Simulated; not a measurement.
## CuS

```xyz
4
Lattice="3.3432 0.0000 0.0000 -1.6716 2.8953 0.0000 0.0000 0.0000 6.1798" Properties=species:S:1:pos:R:3 pbc="T T T"
Cu    1.6716    0.9651    1.5450
Cu    0.0000    1.9302    4.6349
S     0.0000    0.0000    3.0899
S     0.0000    0.0000    0.0000
```

Atoms are numbered in the order listed.

Structure from Materials Project entry mp-558139 (possibly hypothetical), not relaxed further.

Levels of theory: DFT, r2SCAN, all-electron LAPW, scalar-relativistic; DFT, r2SCAN, PAW with the program's default frozen-core files, scalar-relativistic.

For LAPW: a Γ-centred 13×13×6 k mesh, Fermi–Dirac smearing of 0.03 eV, basis error target 1 meV/atom, no spin polarisation. PAW takes a cutoff of 500 eV at this cell (files made with PBE, cores remade for this functional). The runs share mesh, smearing and spin set-up. Values come from LAPW unless marked.

```yaml
Pressure_at_this_cell: -1.35 GPa
Band_gap: "none: bands cross the Fermi level, a metal"
Density_of_states_at_the_Fermi_level_0.2_eV_bin: 2.30 states/eV per cell
Löwdin_charges_with_0.30_e_of_the_cell_spilling_out_of_the_atomic_basis_so_their_sizes_and_signs_hang_on_that_basis: Cu1 0.77, S3 -0.62 e
Bader_charges_from_the_PAW_run: Cu1 +0.68, S3 -0.68 e
Volume_per_atom: 14.95 Å³
```

Run times: of two timed runs behind this (inputs of 4 atoms), the shorter took 58 s of wall time and the longer 1.7 min, on one thread of Arm Neoverse V1. Launch command: `dft run input.yaml --threads 1 --pin off --max-ram 4096MiB --backend cpu --events-out ev --progress --plain --runs-dir out`. The hosts were shared, so the times are rough. The program was a development build.
